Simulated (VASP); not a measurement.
# Settings for SnS₂: band structure

SnS₂, P-3m1 (no. 164), 3 atoms in the cell. RevPBE; PAW potentials Sn_d, S (PBE set). VASP 6.6.1.

Wanted: band energies at the path's corners within 0.006 eV; smallest gap over path and mesh within 0.003 eV.

What the run is for: bands; Route: fixed density (ICHARG 11).

Caution: the series after EDIFF ran at its loose choice, so their scatter is partly unfinished convergence.

Band energies at the path's corners: the two highest filled and two next bands alone, counted from the valence top.

POSCAR:
```
SnS2
1.0
    3.6390000000      0.0000000000      0.0000000000
   -1.8195000000      3.1514664444      0.0000000000
    0.0000000000      0.0000000000      5.8680000000
Sn S
1 2
Direct
    0.0000000000      0.0000000000      0.0000000000
    0.6666666667      0.3333333333      0.7500000000
    0.3333333333      0.6666666667      0.2500000000
```

The series start from Plane-wave cutoff (eV): 300; k-point mesh: 6 × 6 × 3; Electronic threshold (eV): 1e-6; Precision mode (PREC): Accurate; Bands in all (NBANDS): 26; Aspherical gradient terms in the spheres (LASPH): yes. Each series keeps the choices made before it, and each single choice may use up half of a tolerance. Times cover all steps of a run.

## Plane-wave cutoff (eV)

| Plane-wave cutoff (eV) | Band energies at the path's corners, largest deviation (eV) | Smallest gap over path and mesh (eV) | Time (s) |
|---|---|---|---|
| 210 | 0.0355 | 1.4891 | 19 |
| 260 | 0.0078 | 1.5033 | 23 |
| 300 | 0.0029 | 1.5006 | 34 |
| 340 | 0.0014 | 1.4998 | 35 |
| 420 | 0.0006 | 1.5002 | 40 |
| 520 (reference) | 0.0000 | 1.5005 | 74 |

Chosen: 300, the loosest value from which every tighter one stays within half of the tolerance.

## k-point mesh

| k-point mesh | Band energies at the path's corners, largest deviation (eV) | Smallest gap over path and mesh (eV) | Time (s) |
|---|---|---|---|
| 2 × 2 × 2 | 0.0751 | 1.4721 | 30 |
| 3 × 3 × 2 | 0.0265 | 1.4856 | 28 |
| 4 × 4 × 2 | 0.0073 | 1.4984 | 36 |
| 5 × 5 × 3 | 0.0031 | 1.5004 | 30 |
| 6 × 6 × 3 | 0.0016 | 1.5006 | 34 |
| 7 × 7 × 4 | 0.0003 | 1.5025 | 30 |
| 9 × 9 × 5 (reference) | 0.0000 | 1.5027 | 37 |

Chosen: 7 × 7 × 4.

## Electronic threshold (eV)

| Electronic threshold (eV) | Band energies at the path's corners, largest deviation (eV) | Smallest gap over path and mesh (eV) | Time (s) |
|---|---|---|---|
| 0.001 | 0.0059 | 1.5008 | 31 |
| 0.0001 | 0.0009 | 1.5027 | 35 |
| 1e-5 | 0.0001 | 1.5025 | 39 |
| 1e-6 | 0.0001 | 1.5025 | 30 |
| 1e-7 (reference) | 0.0000 | 1.5025 | 43 |

Chosen: 0.0001.

## Precision mode (PREC)

| Precision mode (PREC) | Band energies at the path's corners, largest deviation (eV) | Smallest gap over path and mesh (eV) | Time (s) |
|---|---|---|---|
| SingleN | 0.0021 | 1.5039 | 20 |
| Normal | 0.0001 | 1.5026 | 17 |
| Accurate (reference) | 0.0000 | 1.5027 | 35 |

Chosen: SingleN.

## Bands in all (NBANDS)

| Bands in all (NBANDS) | Band energies at the path's corners, largest deviation (eV) | Smallest gap over path and mesh (eV) | Time (s) |
|---|---|---|---|
| 15 | 0.0012 | 1.5039 | 14 |
| 16 | 0.0003 | 1.5040 | 14 |
| 17 | 0.0003 | 1.5040 | 16 |
| 19 | 0.0003 | 1.5041 | 16 |
| 26 | 0.0002 | 1.5039 | 20 |
| 36 (reference) | 0.0000 | 1.5039 | 23 |

Chosen: 15.

## Aspherical gradient terms in the spheres (LASPH)

| Aspherical gradient terms in the spheres (LASPH) | Band energies at the path's corners, largest deviation (eV) | Smallest gap over path and mesh (eV) | Time (s) |
|---|---|---|---|
| yes | 0.0000 | 1.5039 | 14 |
| no | 0.0156 | 1.4963 | 12 |

Chosen: yes; no other choice that stays within half of the tolerance saves 30 % of the time.

## All choices together

| Input | Band energies at the path's corners, largest deviation (eV) | Smallest gap over path and mesh (eV) | Time (s) |
|---|---|---|---|
| the program's defaults (naive) | 0.0333 | 1.4909 | 14 |
| chosen settings | 0.0044 | 1.5039 | 14 |
| reference settings throughout | 0.0000 | 1.5021 | 305 |

The tolerance is met.

## The input

INCAR.step1:
```
GGA = RE
ISMEAR = 0
SIGMA = 0.03
LWAVE = False
LCHARG = True
NBANDS = 15
PREC = SingleN
LASPH = True
LREAL = False
ALGO = Normal
EDIFF = 1E-4
NELM = 120
GGA_COMPAT = False
ENCUT = 300
EFERMI = MIDGAP
```

INCAR.step2, as INCAR.step1 but for:
```
- LCHARG = True
+ LCHARG = False
+ ICHARG = 11
```

KPOINTS.step1:
```
Automatic mesh
0
Gamma
  7 7 4
  0 0 0
```

KPOINTS.step2:
```
path GMKGALHA,LM,KH
12
line-mode
reciprocal
 0.0000000000  0.0000000000  0.0000000000  G
 0.5000000000  0.0000000000  0.0000000000  M

 0.5000000000  0.0000000000  0.0000000000  M
 0.3333333333  0.3333333333  0.0000000000  K

 0.3333333333  0.3333333333  0.0000000000  K
 0.0000000000  0.0000000000  0.0000000000  G

 0.0000000000  0.0000000000  0.0000000000  G
 0.0000000000  0.0000000000  0.5000000000  A

 0.0000000000  0.0000000000  0.5000000000  A
 0.5000000000  0.0000000000  0.5000000000  L

 0.5000000000  0.0000000000  0.5000000000  L
 0.3333333333  0.3333333333  0.5000000000  H

 0.3333333333  0.3333333333  0.5000000000  H
 0.0000000000  0.0000000000  0.5000000000  A

 0.5000000000  0.0000000000  0.5000000000  L
 0.5000000000  0.0000000000  0.0000000000  M

 0.3333333333  0.3333333333  0.0000000000  K
 0.3333333333  0.3333333333  0.5000000000  H
```

Commands (each step's output is kept before the next begins):
```
cat potpaw_PBE.64/Sn_d/POTCAR potpaw_PBE.64/S/POTCAR > POTCAR
cp INCAR.step1 INCAR
cp KPOINTS.step1 KPOINTS
mpirun -np 1 vasp_std > vasp.out
cp INCAR.step2 INCAR
cp KPOINTS.step2 KPOINTS
mpirun -np 1 vasp_std > vasp.out
```

Limits: revPBE gaps are mostly well below measured ones; spin-orbit coupling is off, though it shifts bands of the heavy elements by a tenth of an eV or more; 12 points a segment give these numbers, but are too few to draw the bands.

The chosen input took VASP 6.6.1 14 s on 1 core (Intel Xeon 6975P-C (Granite Rapids)), a shared host.

## An input that fails: smearing far too wide

It runs to its end, but against the unchanged starting input it is off by 0.1077 eV in the band energies at the path's corners, 0.0914 eV in the smallest gap over path and mesh.

Changes against the starting input:
```
(all steps)
- SIGMA = 0.03
- NELM = 120
+ SIGMA = 2.0
+ NELM = 75
```
